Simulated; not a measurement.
## CdBr2: a sublattice moved along a line

All numbers below come from DFT PBEsol, scalar-relativistic, plane waves, PAW. The runs took a 420 eV cutoff, a Γ-centred 6×6×6 mesh and Gaussian smearing (0.05 eV). No spin polarisation. Energies are free energies at this smearing, counted from the undisturbed cell; pressure is positive in compression.

The undisturbed cell (as given, not relaxed at this level; it stands at 0.6 GPa, and it needn't be the usual structure):

```
Cd Br
1.0
     1.97500    1.14027    6.22333
    -1.97500    1.14027    6.22333
     0.00000   -2.28053    6.22333
Cd Br
1 2
Direct
  0.00000 0.00000 0.00000
  0.25000 0.25000 0.25000
  0.75000 0.75000 0.75000
```

The cell holds layers and no dispersion correction was added, so their binding is poorly described.

Every Br atom is moved by x along the Cartesian unit vector (0.000, -0.826, 0.564); the cell and all other atoms stay fixed.

```csv
x (Å),ΔE (meV/cell)
-0.1000,21.2
-0.0500,5.2
0.0000,0.0
0.0125,0.3
0.0250,1.3
0.0375,2.9
0.0625,8.2
0.0750,11.8
0.0875,16.1
```

By symmetry 0.1000 repeats -0.1000, -0.0750 repeats 0.0750, 0.0500 repeats -0.0500, -0.0250 repeats 0.0250 in energy, with the opposite slope along the path.

Run times: 8 of the runs behind this (PBEsol single point; inputs of 3 atoms) took 3.4 to 17 s of wall time each (median 11 s), on one thread of Arm Neoverse V1. Launch command: `dft run input.yaml --threads 1 --pin off --max-ram 2560MiB --backend cpu --events-out ev --progress --plain --runs-dir out`. The hosts were shared with other jobs. The program was a development build.
